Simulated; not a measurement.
# YPd3: further runs on the relaxed cell

An exercise on one series of results from a longer session: the logs are not shown, and one member is left open.

Method: DFT PBEsol, scalar-relativistic, plane waves, PAW.

1 further run of the same task is left out (set aside as unsound or not needed).

## The system as given

Symmetry: Pm-3m, No. 221, cubic system. Conventional cell: a = 4.057 Å, b = 4.057 Å, c = 4.057 Å, α = 90.00°, β = 90.00°, γ = 90.00°. Y (site symmetry m-3m) has 12 Pd at 2.87 Å in its first shell of neighbours. Around Pd (site symmetry 4/mmm) lie 8 Pd at 2.87 Å and 4 Y at 2.87 Å.

Structure file:

```
Y Pd
1.0
     4.05722    0.00000    0.00000
     0.00000    4.05722    0.00000
     0.00000    0.00000    4.05722
Y Pd
1 3
Cartesian
  0.0000 0.0000 0.0000
  0.0000 2.0286 2.0286
  2.0286 0.0000 2.0286
  2.0286 2.0286 0.0000
```

It is the result of an earlier relaxation at this level (volume 16.70 Å³/atom; gap on the mesh: none (metal)).

Set-up of the first run:

Contents of input.yaml:

```yaml
crystal:
  lattice:
    - [4.0572168168, 0.0, 0.0]
    - [0.0, 4.0572168168, 0.0]
    - [0.0, 0.0, 4.0572168168]
  atoms:
    - { symbol: "Y", position: [0.0, 0.0, 0.0] }
    - { symbol: Pd, position: [0.0, 0.5, 0.5] }
    - { symbol: Pd, position: [0.5, 0.0, 0.5] }
    - { symbol: Pd, position: [0.5, 0.5, 0.0] }
basis:
  ecutwfc: 420
kpoints:
  mp_grid: { grid: [10, 10, 10] }
  band_path:
    path:
      - [[0.0, 0.0, 0.0], [0.0, 0.5, 0.0], [0.5, 0.5, 0.0], [0.0, 0.0, 0.0], [0.5, 0.5, 0.5], [0.0, 0.5, 0.0]]
      - [[0.5, 0.5, 0.5], [0.5, 0.5, 0.0]]
    npoints: 14
hamiltonian:
  xc: pbesol
scf:
  occupations: { method: gaussian, width: 0.1 }
  n_extra_bands: 10
output:
  forces: true
  stress: true
  eigenvalues: true
  populations: true
  dos: { projected: true, de: 0.02, nscf_kmesh: { grid: [15, 15, 15] } }
  bader: true
  write_density: true
  write_potential: true
  elf: true
  volumetric_format: npy
```

Command:

```sh
dft run input.yaml --threads 1 --pin off --max-ram 2560MiB --backend cpu --events-out ev --progress --plain --runs-dir out
```

Among the steps run: Electronic structure at the relaxed geometry; Back to the database's cell; Point at V/V0 = 0.97; Volume × 1.03; Point at V/V0 = 0.94; Point at V/V0 = 1.06; The cell scaled to 0.91 of its volume; The cell scaled to 1.10 of its volume; Volume × 0.88.

One table of the session follows, with a row left open; its other results are not shown here.

It belongs to the step «Energy against volume». 

| volume (Å³/atom) | energy above the lowest point (meV/atom) | pressure (GPa) |
| --- | --- | --- |
| 14.693 | 140.6 | 25.52 |
| 15.194 | ? | ? |
| 15.695 | 30.7 | 10.51 |
| 16.196 | 7.2 | 4.77 |
| 16.696 | 0.0 | -0.03 |
| 17.197 | 6.6 | -4.04 |
| 17.698 | 24.6 | -7.40 |
| 18.366 | 63.3 | -11.03 |

Estimate the missing values for volume (Å³/atom) = 15.194.

Worked estimate for «energy above the lowest point (meV/atom)». A straight line through the neighbours (14.693, 140.6) and (15.695, 30.7) gives 140.6 + (30.7 − 140.6) × (15.194 − 14.693) / (15.695 − 14.693) = 85.6; a parabola fitted to 3 rows on both sides gives 75.2.

The run gave: energy above the lowest point (meV/atom): 74.0; pressure (GPa): 17.35. In «energy above the lowest point (meV/atom)» the line misses by +11.6 and the parabola by +1.2.

Wall-clock times with 4 atoms in the input, where recorded: PBEsol single point (9 runs), 1.7 to 16 s each on one thread of AMD EPYC 9R45 (Zen 5); PBEsol cell relaxation, 32 s on one thread of Arm Neoverse V1. This isn't a like-for-like benchmark. The hosts were shared with other jobs. The program was a development build.
